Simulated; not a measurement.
## Straining Ta2O5

Theory: DFT r2SCAN, scalar-relativistic, plane waves, PAW. Settings: 500 eV cutoff, 6×6×4 k-mesh, Gaussian smearing of 0.02 eV, no spin polarisation.

Starting point, cell and atoms relaxed:

```
Ta O
1.0
     3.83789    0.00000    0.00000
     0.00000    3.85791    0.00000
    -1.92036    0.00000    6.51718
Ta O
2 5
Direct
  0.64567 0.00000 0.79142
  0.35433 0.00000 0.20858
  0.64929 0.50000 0.79890
  0.35071 0.50000 0.20110
  0.18506 0.00000 0.87023
  0.81494 0.00000 0.12977
  0.50000 0.00000 0.50000
```

Deformation: all cell vectors scaled alike, the atoms relaxed, all within the symmetry that the strain leaves. Energies are extrapolated to zero smearing. Gaps are generalised Kohn–Sham gaps over the whole zone.

Spin-orbit coupling is left out, which matters for the bands and energies of heavy elements.

```tsv
strain (%)	ΔE (meV/atom)	a (Å)	b (Å)	c (Å)	gap (eV)
-3.0	90.5	3.723	3.742	6.590	2.86
-1.5	21.7	3.780	3.800	6.692	2.79
+0.0	0.0	3.838	3.858	6.794	2.69
+1.5	19.8	3.895	3.916	6.896	2.57
+3.0	75.6	3.953	3.974	6.998	2.45
```

Task: What stiffness (1/V) d²E/dε² at zero strain does a cubic fit over all points give?

Result: A cubic fit gives (1/V) d²E/dε² = 2144 GPa at zero strain (nine times the bulk modulus at fixed shape).

Task: How fast does the gap move with strain on either side?

Result: -70 meV per percent on the compressed side and -78 meV per percent on the stretched side; it is indirect at -1.5 %, indirect at zero and indirect at +1.5 %.

Timing: 10 of the runs behind this (inputs of 7 atoms) took 18 to 68 s of wall time each (median 44 s), on 2 threads of Arm Neoverse V1 or virtual AMD Turin (Zen 5). Of these: r2SCAN single point, 18 s; r2SCAN relaxation (4 runs), 37 to 68 s each. Each time covers all that its run computed. The hosts were shared, so the times are rough. The program was a development build.
